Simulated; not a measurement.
Theory: DFT PBE, scalar-relativistic, plane waves, PAW. All cells share a 420 eV cutoff and Γ-centred k meshes spaced about 0.3 Å⁻¹ or finer (0.25 for metals, 2π included). No spin polarisation.

All energies are static (0 K, no zero-point motion).

Two relaxed structures of BaMgF4:

1.

```
Ba Mg F
1.0
     3.78569   -3.87535    0.00000
     3.78569    3.87535    0.00000
     0.00000    0.00000    3.55202
Ba Mg F
1 1 4
Direct
  0.00000 0.00000 0.00000
  0.50000 0.50000 0.50000
  0.24259 0.24259 0.50000
  0.75741 0.75741 0.50000
  0.66560 0.33440 0.00000
  0.33440 0.66560 0.00000
```

2.

```
Ba Mg F
1.0
     4.74169   -2.02189    0.00000
     4.74169    2.02189    0.00000
    -2.66833    0.00000    5.69829
Ba Mg F
1 1 4
Direct
  0.80108 0.80108 0.41604
  0.25800 0.25800 0.82639
  0.76796 0.76796 0.83026
  0.42028 0.42028 0.71377
  0.27310 0.27310 0.14030
  0.10059 0.10059 0.49807
```

Question: Which would you expect to be lower, and how large is the difference?

Answer: Cell 2 is lower, by 54 meV/atom. Cell 1 has Ba and Mg ordered on rutile sites, space group Cmmm (No. 65), 17.4 Å³/atom and a gap of 5.78 eV on its mesh; cell 2 has space group Cm (No. 8), 18.2 Å³/atom and a gap of 6.14 eV. Counting F atoms around Ba and Mg (those within 1.25 times the shortest such distance or 1.15 times the sum of covalent radii; a plus sign parts nearer from farther groups), cell 1 has Ba 6, Mg 2+4 and cell 2 has Ba 8, Mg 5. The lower one is the more open, so pressure narrows the difference. In cell 1, around Ba lie 6 F at 2.55–2.59 Å; around Mg lie 2 F at 1.95 Å and 4 F at 2.19 Å; around F on a site of symmetry 2mm lie 1 Mg at 1.95 Å and 2 Ba at 2.55 Å; 1 more site not described. In cell 2, Ba has 6 F at 2.60–2.75 Å, 2 F at 2.97 Å and 2 Mg at 3.44 Å; Mg has 5 F at 1.92–2.02 Å and 2 Ba at 3.44 Å; F on its first site has 2 Mg at 2.02 Å, 1 Ba at 2.75 Å and 6 F at 2.76–2.86 Å; 3 more sites not described. Both come from trial cells of a structure search. A measured cell (COD), relaxed alike to Cmc2_1, lies 104 meV/atom below the lower of the two.

Kohn–Sham gaps at this level usually fall short of measured ones. With atoms moved at random, cell 1 and cell 2 came back.

Time and hardware: 3 of the runs behind this (PBE cell relaxation; inputs of 6 to 12 atoms) took 35 s to 8 min of wall time each, on one thread of Intel Xeon 6975P-C (Granite Rapids). Launch command: `dft run input.yaml --threads 1 --pin off --max-ram 2560MiB --backend cpu --events-out ev --progress --plain --runs-dir out`. The hosts were shared, and the program was a development build.
